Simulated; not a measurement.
# Ca2CuO3

**The experiment.** The Crystallography Open Database holds a cell as deposited of orthorhombic Ca2CuO3 (space group Immm), temperature not stated (1970, doi:10.1002/zaac.19713790303): axes, shortest first, 3.259, 3.779, 12.239 Å, 12.56 Å³/atom.

Method: PBE, scalar-relativistic; collinear spin; PAW, 420 eV, 12×12×12 k-mesh, Gaussian smearing of 0.05 eV. The datasets are the program's generated set soft_2.

```yaml
crystal:
  lattice:
    - [-1.64492, 1.91519, 6.08572]
    - [1.64492, -1.91519, 6.08572]
    - [1.64492, 1.91519, -6.08572]
  atoms:
    - { symbol: Ca, position: [0.85090, 0.35090, 0.50000] }
    - { symbol: Ca, position: [0.14910, 0.64910, 0.50000] }
    - { symbol: Cu, position: [0.50000, 0.00000, 0.50000] }
    - { symbol: O, position: [0.66061, 0.16061, 0.50000] }
    - { symbol: O, position: [0.33939, 0.83939, 0.50000] }
    - { symbol: O, position: [0.00000, 0.00000, 0.00000] }
```

The chain of runs began from a cell as deposited in COD, expanded in volume.

Magnetic state: non-magnetic, site spin moments none.

The geometry was relaxed with PBE and stays fixed; the gap of the first row includes a band path, the others are on their meshes. A negative pressure means that the level wants a smaller cell.

| level | k-mesh | gap (eV) | P (GPa) | largest spin moment (μB) | rough cost (core-min) |
| --- | --- | --- | --- | --- | --- |
| PBE | 12×12×12 | metal | 0.0 | 0.00 | – |

**Question.** One more run on this cell gave a gap of zero (metallic), a pressure of -5.4 GPa, a largest spin moment of 0.00 μB. Which level was it?
A. r²SCAN (12×12×12, 500 eV)
B. LDA (12×12×12)
C. PBEsol (12×12×12)

**Answer.** C.

**Question.** One more run on this cell gave a gap of zero (metallic), a pressure of -3.8 GPa, a largest spin moment of 0.10 μB. Which level was it?
A. LDA (12×12×12)
B. r²SCAN (12×12×12, 500 eV)
C. PBEsol (12×12×12)

**Answer.** B.

The levels offered and not asked for:
```
level    k-mesh  gap (eV)  P (GPa)  largest spin moment (μB)  rough cost (core-min)
  LDA  12×12×12     metal    -10.3                      0.00                      –
```

**Reading the ladder.**

To first order a pressure P at this geometry moves the equilibrium volume by ΔV/V ≈ P/B0, with B0 = 106 GPa from PBE's equation of state: r²SCAN −3.78/106.1 = −3.6 %, about 12.3 Å³/atom; PBEsol −5.38/106.1 = −5.1 %, about 12.1 Å³/atom; LDA −10.34/106.1 = −9.7 %, about 11.5 Å³/atom (from 12.78). These are estimates, not relaxations, and those over 6 % overshoot where the cell shrinks, since it stiffens.

The database's cell has 12.56 Å³/atom; among these estimates PBE comes closest, with r²SCAN about as close.

The pressures rise from LDA over PBEsol to PBE. The gradient terms favour an uneven density and so weaken the binding; PBEsol's are smaller than PBE's, and LDA has none.

**Against experiment.** PBE gives 3.290, 3.830, 12.171 Å and 12.78 Å³/atom, +1.8 % in volume (+0.6 % in length) from the database's cell. The axes miss by +0.9 %, +1.4 %, −0.6 %, so errors cancel in the volume. PBE usually overestimates volumes by a few per cent. The static lattice also lacks zero-point motion and thermal expansion, roughly 0.9 to 2.3 % in volume at 300 K (room temperature assumed) by Grüneisen's rule, γ·3k_BT/(B0·V0) with γ of 1 to 2.5, so its own overestimate is larger than the figure.

No antiparallel order was tried, and in such compounds it can hold moments and open a gap where a parallel start collapses.

Levels after the first row that show no cost went on from its state.

Pressures are a third of the stress tensor's trace; costs are rough, on shared cores (Arm Neoverse V2).
